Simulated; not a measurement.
Relaxed bulk HfSi:

```
Hf Si
1.0
     6.86284    0.00000    0.00000
     0.00000    3.77516    0.00000
     0.00000    0.00000    5.22504
Hf Si
4 4
Direct
  0.17561 0.25000 0.12613
  0.32439 0.75000 0.62613
  0.67561 0.25000 0.37387
  0.82439 0.75000 0.87387
  0.04286 0.25000 0.63906
  0.45714 0.75000 0.13906
  0.54286 0.25000 0.86094
  0.95714 0.75000 0.36094
```

Miller indices refer to the conventional cell of Pnma (No. 62), a = 6.863 Å, b = 3.775 Å, c = 5.225 Å, α = 90.00°, β = 90.00°, γ = 90.00°.

The (100) slab of 18 planes, 14.3 Å thick with 15 Å of vacuum as cut; outer planes Si (top) and Si (bottom).

Method: DFT r2SCAN, scalar-relativistic, plane waves, PAW. Cutoff 500 eV; k points 9×7×1 on the computed 18-atom cell (Γ-centred); Gaussian smearing, width 0.10 eV; no spin polarisation. The cell repeats along c with a dipole correction in the vacuum.

The slab isn't stoichiometric (Hf4Si5), so its surface energy depends on the chemical potentials; it is given with the excess atoms taken from the element's standard state, a limit at which the compound may itself be unstable, so the figure can be too low.

Results for the relaxed slab:

```
Surface energy with the excess atoms taken from the elements : 1.79 J/m²
Work function                                                : 4.99 eV
```

Relaxation lowers the energy by 0.132 J/m² a face; the largest move is 0.173 Å.

| plane (bottom to top) | atoms | spacing to next, bulk (Å) | relaxed (Å) | change (%) |
| --- | --- | --- | --- | --- |
| 1 | Si | 0.588 | 0.393 | -33.2 |
| 2 | Si | 0.911 | 1.097 | +20.4 |
| 3 | Hf | 1.021 | 1.065 | +4.3 |
| 4 | Hf | 0.911 | 0.835 | -8.3 |
| 5 | Si | 0.588 | 0.608 | +3.4 |
| 6 | Si | 0.911 | 0.882 | -3.2 |
| 7 | Hf | 1.021 | 1.044 | +2.2 |
| 8 | Hf | 0.911 | 0.909 | -0.2 |
| 9 | Si | 0.588 | 0.577 | -2.0 |
| 10 | Si | 0.911 | 0.909 | -0.2 |
| 11 | Hf | 1.021 | 1.044 | +2.2 |
| 12 | Hf | 0.911 | 0.882 | -3.2 |
| 13 | Si | 0.588 | 0.608 | +3.4 |
| 14 | Si | 0.911 | 0.835 | -8.3 |
| 15 | Hf | 1.021 | 1.065 | +4.3 |
| 16 | Hf | 0.911 | 1.097 | +20.4 |
| 17 | Si | 0.588 | 0.393 | -33.2 |
| 18 | Si |  |  |  |

Spin-orbit coupling is left out, which matters for the bands of heavy elements.

Cost: 6 of the runs behind this (inputs of 2 to 18 atoms) took 3 s to 22 min of wall time each (median 2 min), on 1 to 2 threads of various AMD EPYC and Intel Xeon processors (where recorded). Of these: r2SCAN single point (2 runs, 8 to 18 atoms), 47 s to 3.3 min each on 2 threads; r2SCAN cell relaxation (8 atoms), 5.9 min on 2 threads; r2SCAN relaxation (18 atoms), 22 min on 2 threads. Launch command of the longest: `dft run input.yaml --threads 2 --pin off --max-ram 5120MiB --backend cpu --events-out ev --progress --plain --runs-dir out`. The times give a sense of scale, and aren't a controlled comparison. Some hosts were shared, and the program was a development build.
